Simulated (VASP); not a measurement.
The system is Cs2S3.

```
CELL_PARAMETERS angstrom
3.85600 -5.46950 0.00000
3.85600 5.46950 0.00000
0.00000 0.00000 8.11100
ATOMIC_POSITIONS crystal
Cs 0.10350 0.89650 0.03460
Cs 0.89650 0.10350 0.53460
Cs 0.56730 0.43270 0.31610
Cs 0.43270 0.56730 0.81610
S 0.78920 0.21080 0.00000
S 0.21080 0.78920 0.50000
S 0.05450 0.38490 0.14490
S 0.94550 0.61510 0.64490
S 0.61510 0.94550 0.14490
S 0.38490 0.05450 0.64490
```

- Program: VASP 6.6.1
- Task: relaxation of cell and atoms
- Functional: PBE
- Potentials or basis: VASP PAW PBE potentials, release 64 (Cs_sv, S)
- Cutoff: 520 eV
- k mesh: 4 × 4 × 4
- Occupations: gaussian, width 0.1 eV
- Spin: no spin polarisation

At the start: pressure 0.4 GPa; volume 34.21 Å³/atom.

Q: How do energy, volume and symmetry change on relaxing?

A: Over 39 steps the energy falls by 11.0 meV/atom and the volume is 36.93 Å³/atom (+8.0 %); space group Cmc2_1 (No. 36, to 0.05 Å).

Step by step:
```tsv
step	energy change (eV)	largest force (eV/Å)	pressure (GPa)	volume (Å³)
1	0.0000	0.5715	0.42	342.13
2	-0.0472	0.1012	0.64	346.54
3	-0.0512	0.1674	0.74	348.21
4	-0.0811	0.0948	0.17	358.28
5	-0.0848	0.0992	-0.08	363.19
6	-0.0900	0.0899	-0.05	363.95
7	-0.0977	0.0703	0.02	365.59
8	-0.0970	0.2060	0.18	368.81
9	-0.1001	0.1181	0.09	367.13
10	-0.1016	0.0833	-0.11	369.21
11	-0.1021	0.0465	-0.05	368.54
12	-0.1030	0.0423	-0.03	368.29
13	-0.1046	0.0375	0.02	367.54
14	-0.1030	0.0801	0.12	366.05
15	-0.1049	0.0417	0.05	367.17
16	-0.1058	0.0542	0.01	367.56
17	-0.1065	0.0786	-0.04	368.19
18	-0.1071	0.0274	0.02	368.00
19	-0.1071	0.0302	0.02	367.99
20	-0.1074	0.0249	0.01	368.14
21	-0.1079	0.0249	-0.02	368.60
22	-0.1075	0.0422	-0.08	369.51
23	-0.1079	0.0264	-0.04	368.85
24	-0.1082	0.0278	-0.03	368.74
25	-0.1087	0.0436	0.01	368.41
26	-0.1085	0.0894	0.09	367.73
27	-0.1088	0.0586	0.04	368.16
28	-0.1091	0.0388	0.02	368.21
29	-0.1092	0.0178	-0.01	368.31
30	-0.1092	0.0177	-0.01	368.31
31	-0.1093	0.0171	0.00	368.28
32	-0.1094	0.0156	0.01	368.19
33	-0.1095	0.0128	0.03	368.01
34	-0.1096	0.0120	0.02	368.10
35	-0.1096	0.0175	0.00	368.38
36	-0.1096	0.0237	-0.01	368.47
37	-0.1097	0.0210	-0.01	368.56
38	-0.1098	0.0127	-0.01	368.82
39	-0.1099	0.0090	-0.01	369.35
```

Final structure:
```yaml
crystal:
  lattice:
    - [3.91337, -5.55108, 0.00000]
    - [3.91337, 5.55108, 0.00000]
    - [0.00000, 0.00000, 8.50116]
  atoms:
    - { symbol: Cs, position: [0.10415, 0.89585, 0.02702] }
    - { symbol: Cs, position: [0.89585, 0.10415, 0.52702] }
    - { symbol: Cs, position: [0.57406, 0.42594, 0.30675] }
    - { symbol: Cs, position: [0.42594, 0.57406, 0.80675] }
    - { symbol: S, position: [0.79689, 0.20311, 0.01324] }
    - { symbol: S, position: [0.20311, 0.79689, 0.51324] }
    - { symbol: S, position: [0.05506, 0.37969, 0.14675] }
    - { symbol: S, position: [0.94494, 0.62031, 0.64675] }
    - { symbol: S, position: [0.62031, 0.94494, 0.14675] }
    - { symbol: S, position: [0.37969, 0.05506, 0.64675] }
```

The PBE cell relaxation behind this (10 atoms in its input) took 26 min of wall time on 4 MPI ranks of AMD EPYC 9R45 (Zen 5). Launch command: `mpirun -np 4 vasp_std > vasp.out`. The host was shared with other jobs, which can slow a run.
